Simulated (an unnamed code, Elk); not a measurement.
**Deforming CuCl**

```
Cu Cl
1.0
     0.00000    2.55590    2.55590
     2.55590    0.00000    2.55590
     2.55590    2.55590    0.00000
Cu Cl
1 1
Cartesian
  0.0000 0.0000 0.0000
  2.5559 2.5559 2.5559
```

Atoms are numbered in the order listed.

The cell is the one relaxed in the Materials Project (mp-571386), not relaxed further here; entries there can be hypothetical.

Method: DFT, PBE, all-electron APW+lo, Dirac cores, scalar-relativistic bands in Elk 11.2.3 with local patches.

Sampling and basis: a Γ-centred 8×8×8 k mesh, Fermi–Dirac smearing of 0.0136 eV, R·Kmax = 8 on the mean sphere radius, lmax = 10, no spin polarisation; Elk's stock basis has no local orbital for empty d or f shells, so empty levels can lie too high; the unnamed code's LAPW agrees with Elk's plain run of this crystal within 0.15 eV in the gap (where the two part, Elk's levels and gaps are left out).

Semilocal functionals give too small gaps.

x, y and z are the Cartesian axes of the cell as listed; fractional coordinates follow a strain, and an engineering shear is twice the off-diagonal strain component.

Vzz stands for the principal value of largest size of the field-gradient tensor, whatever its axis.

Task: With this change (z strained by +4 % at fixed volume), what becomes of the field gradients and gap?

Result: Vzz in 10²¹ V/m²: Cu1 0 → 1.45 (η = 0.00), Cl2 0 → -2.60 (η = 0.00); gap on the k mesh 0.30 → 0.20 eV.

Task: With this change (xy engineering shear strain of -1.5 %), what becomes of the field gradients and gap?

Result: Vzz in 10²¹ V/m²: Cu1 0 → 0.08 (η = 0.97), Cl2 0 → 0.42 (η = 0.96); gap on the k mesh 0.30 → 0.29 eV.

Wall time with 2 atoms in the input: unnamed code, 7.1 s, on one thread (processor not recorded). The unnamed code was a development build.
